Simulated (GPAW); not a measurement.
The system is TiC.

```
Ti C
1.0
     0.00000    2.16572    2.16572
     2.16572    0.00000    2.16572
     2.16572    2.16572    0.00000
Ti C
1 1
Direct
  0.00000 0.00000 0.00000
  0.50000 0.50000 0.50000
```

The cell is a database's computed one.

```yaml
Program: GPAW 26.7.0
Task: relaxation of cell and atoms
Functional: PBEsol
Potentials_or_basis: PAW data sets generated in the run's folder for this functional
Cutoff: 800 eV
Basis: pw
k_mesh: 11 × 11 × 11
Occupations: fermi-dirac, width 0.05 eV
Spin: no spin polarisation
```

At the start: pressure -5.9 GPa; volume 10.16 Å³/atom.

Q: Where does the relaxation end?

A: Over 3 steps the energy falls by 3.4 meV/atom and the volume is 9.93 Å³/atom (-2.3 %); space group Fm-3m (No. 225, to 0.05 Å).

The path:
```csv
step,energy change (eV),largest force (eV/Å),pressure (GPa),volume (Å³)
1,0.0000,0.0000,-5.85,20.32
2,-0.0043,0.0000,-3.87,20.16
3,-0.0069,0.0000,0.09,19.85
```

Final structure:
```cif
data_structure
_symmetry_space_group_name_H-M 'P 1'
_symmetry_Int_Tables_number 1
_cell_length_a 3.0393
_cell_length_b 3.0393
_cell_length_c 3.0393
_cell_angle_alpha 60.000
_cell_angle_beta 60.000
_cell_angle_gamma 60.000
_cell_volume 19.85
loop_
_atom_site_label
_atom_site_type_symbol
_atom_site_fract_x
_atom_site_fract_y
_atom_site_fract_z
_atom_site_occupancy
Ti1 Ti 0.00000 0.00000 0.00000 1
C1 C 0.50000 0.50000 0.50000 1
```

Caveat: the real-space grid changes only in steps as the cell moves.

Timing: the PBEsol cell relaxation behind this (2 atoms in its input) needed 39 s (wall time) on one thread of Arm Neoverse V2. The host was shared with other jobs.
